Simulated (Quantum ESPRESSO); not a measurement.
Write the native input for Quantum ESPRESSO 7.5 that does the following.

| Item | Value |
| --- | --- |
| Task | single point |
| Functional | PBE |
| Potentials or basis | SSSP 1.3 efficiency PBE |
| Cutoff | 748 eV |
| Density cutoff | 5987 eV |
| k mesh | 8 × 8 × 8 |
| Occupations | fermi-dirac, width 0.05 eV |
| Spin | no spin polarisation |
| Mixing beta | 0.5 |
| Most SCF iterations | 120 |
| SCF threshold | 4e-10 Ry |

The system is AlP.

```
P Al
1.0
     0.00000    2.72550    2.72550
     2.72550    0.00000    2.72550
     2.72550    2.72550    0.00000
P Al
1 1
Direct
  0.75000 0.75000 0.75000
  0.00000 0.00000 0.00000
```

The input as run:

pw.in

```
&CONTROL
  calculation = 'scf'
  prefix = 'pwscf'
  outdir = './tmp'
  pseudo_dir = './pseudo'
  tprnfor = .true.
  tstress = .true.
  disk_io = 'nowf'
/
&SYSTEM
  ibrav = 0
  nat = 2
  ntyp = 2
  ecutwfc = 55
  ecutrho = 440
  nbnd = 9
  occupations = 'smearing'
  smearing = 'fd'
  degauss = 0.00367493
/
&ELECTRONS
  conv_thr = 4d-10
  electron_maxstep = 120
  mixing_beta = 0.5
/
ATOMIC_SPECIES
P     30.9738 P.pbe-n-rrkjus_psl.1.0.0.UPF
Al    26.9815 Al.pbe-n-kjpaw_psl.1.0.0.UPF
CELL_PARAMETERS angstrom
   0.0000000000    2.7255000000    2.7255000000
   2.7255000000    0.0000000000    2.7255000000
   2.7255000000    2.7255000000    0.0000000000
ATOMIC_POSITIONS crystal
P      0.7500000000    0.7500000000    0.7500000000
Al     0.0000000000    0.0000000000    0.0000000000
K_POINTS automatic
8 8 8 0 0 0
```

Potentials or basis: SSSP 1.3 efficiency PBE.

Run with:

```sh
$ OMP_NUM_THREADS=1 pw.x -in pw.in > pw.out
```

It gave:

```json
{
 "Pressure": "2.8 GPa",
 "Band gap on the k mesh": "1.57 eV, indirect (least direct gap 3.35 eV)"
}
```

Wall time 19 s on 1 thread of AMD EPYC 9R14 (Zen 4), on a shared host, peak memory 0.21 GiB.
